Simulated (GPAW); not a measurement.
The system is CuPd.

```
Pd Cu
1.0
     1.51733   -2.19697    0.00000
     1.51733    2.19697    0.00000
     0.00000    0.00000    4.18800
Pd Cu
1 1
Cartesian
  1.5173 0.0000 2.0940
  0.0000 0.0000 0.0000
```

The cell comes from a database or a generator and needn't be the stable form of this composition.

| Item | Value |
| --- | --- |
| Program | GPAW 26.7.0 |
| Task | relaxation of cell and atoms |
| Functional | PBEsol |
| Dispersion | D3(BJ)+ATM |
| Potentials or basis | PAW data sets generated in the run's folder for this functional |
| Cutoff | 600 eV |
| Basis | pw |
| k mesh | 8 × 8 × 5 |
| Occupations | fermi-dirac, width 0.05 eV |
| Spin | no spin polarisation |

At the start: pressure -11.9 GPa; volume 13.96 Å³/atom.

How do energy, volume and symmetry change on relaxing?

Over 14 steps the energy falls by 42.9 meV/atom and the volume is 12.99 Å³/atom (-6.9 %); space group Cmmm (No. 65, to 0.05 Å).

The path:
| step | energy change (eV) | largest force (eV/Å) | pressure (GPa) | volume (Å³) |
| --- | --- | --- | --- | --- |
| 1 | 0.0000 | 0.0000 | -11.88 | 27.92 |
| 2 | -0.0394 | 0.0000 | -8.76 | 27.31 |
| 3 | -0.0769 | 0.0000 | 1.33 | 25.78 |
| 4 | -0.0778 | 0.0000 | -0.09 | 25.97 |
| 5 | -0.0778 | 0.0000 | -0.02 | 25.96 |
| 6 | -0.0783 | 0.0000 | 0.65 | 25.87 |
| 7 | -0.0791 | 0.0000 | 1.38 | 25.78 |
| 8 | -0.0813 | 0.0000 | 2.61 | 25.64 |
| 9 | -0.0795 | 0.0000 | 2.75 | 25.65 |
| 10 | -0.0848 | 0.0000 | 0.90 | 25.86 |
| 11 | -0.0854 | 0.0000 | 0.16 | 25.95 |
| 12 | -0.0857 | 0.0000 | -0.20 | 26.00 |
| 13 | -0.0858 | 0.0000 | -0.23 | 26.00 |
| 14 | -0.0858 | 0.0000 | -0.10 | 25.99 |

Final structure:
```
Pd Cu
1.0
     1.38925   -2.20790    0.00000
     1.38925    2.20790    0.00000
     0.00000    0.00000    4.23627
Pd Cu
1 1
Direct
  0.50000 0.50000 0.50000
  0.00000 0.00000 0.00000
```

Caveat: with these Cu and Au data sets, volumes or pressures lay over 1.5 % or 2 GPa off other programs in two to four cells of ten; the real-space grid changes only in steps as the cell moves; pairwise dispersion overbinds metals, which lowers pressure and volume.

Time and hardware: the GPAW run behind this (2 atoms in its input) took 4.5 min of wall time on one thread of Arm Neoverse V2. The host was shared with other jobs, which can slow a run.
